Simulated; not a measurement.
Crystal: LaI2.

```
CELL_PARAMETERS angstrom
-1.96100 1.96100 6.98500
1.96100 -1.96100 6.98500
1.96100 1.96100 -6.98500
ATOMIC_POSITIONS crystal
La 0.00000 0.00000 0.00000
I 0.63500 0.63500 0.00000
I 0.36500 0.36500 0.00000
```

- Program: an electronic-structure code
- Task: relaxation of cell and atoms
- Functional: LDA
- Potentials or basis: built-in PAW
- Cutoff: 420 eV (not typed: the program's choice for these potentials)
- k mesh: 10 × 10 × 10
- Occupations: fermi-dirac, width 0.05 eV
- Spin: no spin polarisation
- Hubbard terms: La f U = 4 eV

At the start: volume 35.81 Å³/atom.

Task: How do energy, volume and symmetry change on relaxing?

Result: It ends after 6 steps and the volume is 34.01 Å³/atom (-5.0 %); space group I4/mmm (No. 139, to 0.05 Å).

The path:
| step | energy change (eV) | largest force (eV/Å) | volume (Å³) |
| --- | --- | --- | --- |
| 1 | 0.0000 | 0.1789 | 107.44 |
| 2 | -0.0279 | 0.1201 | 102.45 |
| 3 | -0.0306 | 0.0334 | 102.19 |
| 4 | -0.0311 | 0.0047 | 102.27 |
| 5 | -0.0312 | 0.0020 | 102.04 |
| 6 | -0.0303 | 0.0020 | 102.04 |

Final structure:
```xyz
3
Lattice="-1.9297 1.9297 6.8509 1.9297 -1.9297 6.8509 1.9297 1.9297 -6.8509" Properties=species:S:1:pos:R:3 pbc="T T T"
La    0.0000    0.0000    0.0000
I     0.0000    0.0000    8.7167
I     0.0000    0.0000    4.9850
```

Caveat: the magnetic or orbital state may not be the lowest; the plane-wave basis is chosen anew once the cell has moved, so the energies of steps on either side of that aren't comparable; an odd number of electrons without spin polarisation forces a metal; a magnetic or distorted state may lie lower; U without spin polarisation on a metal has little footing; the PAW data sets come from PBE, with cores solved anew for the run's functional, which leaves a small shift of forces and pressure.

Time and hardware: the LDA+U cell relaxation behind this (3 atoms in its input) took 81 s (wall time) on 2 threads of Arm Neoverse V1, with a peak memory of 0.79 GiB. Command: `dft run input.yaml --threads 2 --pin off --max-ram 5632MiB --backend cpu --events-out ev --progress --plain --runs-dir out`. The host was shared with other jobs. The program was a development build.
